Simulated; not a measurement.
The system is ScF3.

```
Sc F
1.0
     4.01245    0.00000    0.00000
     0.00000    4.01245    0.00000
     0.00000    0.00000    4.01245
Sc F
1 3
Direct
  0.00000 0.00000 0.00000
  0.00000 0.00000 0.50000
  0.00000 0.50000 0.00000
  0.50000 0.00000 0.00000
```

| Quantity | Value |
| --- | --- |
| Program | unnamed code |
| Task | relaxation of cell and atoms |
| Functional | revPBE |
| Dispersion | D3(BJ) |
| Potentials or basis | built-in PAW |
| Cutoff | 420 eV (not typed: the program's choice for these potentials) |
| k mesh | 7 × 7 × 7 |
| Occupations | fermi-dirac, width 0.05 eV |
| Spin | no spin polarisation |

At the start: volume 16.15 Å³/atom.

Task: How do energy, volume and symmetry change on relaxing?

Result: It ends after 6 steps and the volume is 16.82 Å³/atom (+4.1 %); space group Pm-3m (No. 221, to 0.05 Å).

The path:
```
step  energy change (eV)  largest force (eV/Å)  volume (Å³)
   1              0.0000                0.0000        64.60
   2             -0.0215                0.0000        66.31
   3             -0.0221                0.0000        67.03
   4             -0.0313                0.0000        67.03
   5             -0.0309                0.0000        67.26
   6             -0.0318                0.0000        67.26
```

Final structure:
```
CELL_PARAMETERS angstrom
4.06685 0.00000 0.00000
0.00000 4.06685 0.00000
0.00000 0.00000 4.06685
ATOMIC_POSITIONS crystal
Sc 0.00000 0.00000 0.00000
F 0.00000 0.00000 0.50000
F 0.00000 0.50000 0.00000
F 0.50000 0.00000 0.00000
```

Caveat: the plane-wave basis is chosen anew once the cell has moved, so the energies of steps on either side of that aren't comparable; the pressure holds a Pulay correction of +0.5 GPa for the finite cutoff; the PAW data sets come from PBE, with cores solved anew for the run's functional, which leaves a small shift of forces and pressure.

The revPBE+D3(BJ) cell relaxation behind this (4 atoms in its input) took 5 s (wall time) on 2 threads of Arm Neoverse V1, with a peak memory of 0.33 GiB. Launch command: `dft run input.yaml --threads 2 --pin off --max-ram 5120MiB --backend cpu --events-out ev --progress --plain --runs-dir out`. The host was shared, and the program was a development build.
